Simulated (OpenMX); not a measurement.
# AlP under changes of volume

One of the cells (20.651 Å³/atom); the others are scaled copies at fixed shape and fractional positions:

```
P Al
1.0
     0.00000    2.74355    2.74355
     2.74355    0.00000    2.74355
     2.74355    2.74355    0.00000
P Al
1 1
Cartesian
  4.1153 4.1153 4.1153
  0.0000 0.0000 0.0000
```

```yaml
Program: OpenMX 3.8.5
Functional: PBE
Potentials_or_basis: OpenMX 2013 PBE set, P7.0-s2p2d1f1, Al7.0-s2p2d1, fixed grid of 30 × 30 × 30 points
k_mesh: 9 × 9 × 9
Occupations: fermi-dirac, width 0.05 eV
Spin: no spin polarisation
```

```csv
volume (Å³/atom),energy over the lowest point (meV/atom),gap on the mesh (eV)
19.031,57.45,1.60
19.436,35.38,1.65
19.841,19.06,1.70
20.651,?,?
21.056,0.00,1.82
21.461,2.16,1.86
```

**Question.** What does the run at 20.651 Å³/atom give?

**Answer.** Energy over the lowest point 1.79 meV/atom; gap on the mesh 1.78 eV.

Worked out: A Birch-Murnaghan fit of order 3 (a polynomial in V^(-2/3)) to the other rows has its minimum at 21.03 Å³/atom with B0 = V·E''(V) = 83 GPa and B' = 3.7. It gives 1.83 meV/atom at 20.651 Å³/atom, against the run's 1.79. A straight line through the other rows of the gap, of slope 2.14 eV per unit of ln V, gives 1.78 eV, against the run's 1.78.

Energies are extrapolated to zero smearing.

Caveats: an odd mesh through Γ misses points on the zone boundary, where band edges often lie; the basis of atomic orbitals isn't converged, which shifts pressures, moduli and gaps.

Time and hardware: 6 timed runs behind this (PBE single point; inputs of 2 atoms) took 36 to 37 s of wall time each (median 37 s), on one thread of Arm Neoverse V2. Launch command: `openmx AlP.dat -nt 1 > AlP.std`. The hosts were shared with other jobs.
